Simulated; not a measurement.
## How much do the gradients of TiH8N2F6 depend on the method?

Cell: an entry of the Crystallography Open Database (COD), its atoms then relaxed with PBE in this cell.

```
CELL_PARAMETERS angstrom
5.92000 0.00000 0.00000
-2.96000 5.12687 0.00000
0.00000 0.00000 4.70200
ATOMIC_POSITIONS crystal
Ti 0.00000 0.00000 0.00000
H 0.66667 0.33333 0.91060
H 0.33333 0.66667 0.08940
H 0.76099 0.52197 0.61631
H 0.47803 0.23901 0.61631
H 0.76099 0.23901 0.61631
H 0.52197 0.76099 0.38369
H 0.23901 0.47803 0.38369
H 0.23901 0.76099 0.38369
N 0.66667 0.33333 0.69188
N 0.33333 0.66667 0.30812
F 0.30300 0.15150 0.22758
F 0.84850 0.15150 0.22758
F 0.84850 0.69700 0.22758
F 0.15150 0.30300 0.77242
F 0.15150 0.84850 0.77242
F 0.69700 0.84850 0.77242
```

Atom numbers follow the list; atoms alike are taken as one site, whose name carries the number of the first.

First run. Level of theory: DFT, PBE, plane waves and PAW, scalar-relativistic, 420 eV cutoff, Γ-centred 5×5×5 k-points, Fermi–Dirac smearing 0.02 eV.

```
site  atom  V_zz (10²¹ V/m²)     η
  Ti     1              0.58  0.00
  H2     2              3.12  0.00
  H4     4              3.01  0.01
   N    10              0.40  0.00
   F    12              4.53  0.08
```

Second run. The same atoms and settings, except that the functional is r2SCAN and the cutoff is 500 eV.

Task: What does the second run give?

Result: 

```
site  atom  V_zz     η  change of V_zz
  Ti     1  0.58  0.00            0.00
  H2     2  3.05  0.00           -0.07
  H4     4  2.94  0.01           -0.07
   N    10  0.41  0.00           +0.01
   F    12  4.69  0.07           +0.16
```

The largest change of V_zz is on F, from 4.53 to 4.69. In per cent, |V_zz| changes by 0 on Ti, -2 on H, +4 on F (all sites that start above 0.5).

The lattice is static: at room temperature ammonium may turn and average the couplings of its hydrogen. The entry's hydrogen positions were far off; the other atoms hardly move on relaxation.
For the second run: The largest force is 0.3 eV/Å, so the atoms aren't at the calculated equilibrium and relaxing them would move these values.

Of two timed runs behind this (inputs of 17 atoms), the shorter needed 29 s of wall time and the longer 43 s, on one thread of Arm Neoverse V1. Launch command: `dft run input.yaml --threads 1 --pin off --max-ram 3072MiB --backend cpu --events-out ev --progress --plain --runs-dir out`. The hosts were shared with other jobs. The program was a development build.
